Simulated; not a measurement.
## ZrN: distorted cells

Computed with DFT PBEsol, scalar-relativistic, plane waves, PAW.

Cutoff 420 eV; k points 14×14×14 on the computed 2-atom cell (Γ-centred); Gaussian smearing, width 0.10 eV; no spin polarisation.

Reference cell:

```yaml
crystal:
  lattice:
    - [0.00000, 2.28423, 2.28423]
    - [2.28423, 0.00000, 2.28423]
    - [2.28423, 2.28423, 0.00000]
  atoms:
    - { symbol: Zr, position: [0.00000, 0.00000, 0.00000] }
    - { symbol: N, position: [0.50000, 0.50000, 0.50000] }
```

Each variant moves atoms of this cell by the vectors given, if any (Å), and then applies a symmetric strain (tensor components, Cartesian axes). The reference cell isn't relaxed at this level. Energies are per atom at zero smearing, counted from the lowest variant. Pressure is positive in compression.

1. strain (xx yy zz yz xz xy, %) 4.63 3.13 4.63 0.00 0.00 0.00
2. strain (xx yy zz yz xz xy, %) 0.98 3.52 0.06 -0.75 -1.13 -0.55; moves: Zr1 (-0.002, -0.022, -0.020); N2 (0.002, 0.022, 0.020)
3. no strain; moves: N2 (-0.015, -0.036, 0.022)

Order the variants by energy, lowest first.

3 (0.0 meV/atom), 2 (41.9 meV/atom), 1 (150.2 meV/atom).

Order them by pressure, highest first.

3 (-2.54 GPa), 2 (-12.37 GPa), 1 (-26.56 GPa).

Spin polarisation was left out, and a magnetic state may lie lower.

Time and hardware: 3 timed runs behind this (PBEsol single point; inputs of 2 atoms) took 2.7 to 21 s of wall time each, on one thread (processor not recorded). Launch command: `dft run input.yaml --threads 1 --pin off --max-ram 1331MiB --backend cpu --events-out ev --progress --plain --runs-dir out`. The program was a development build.
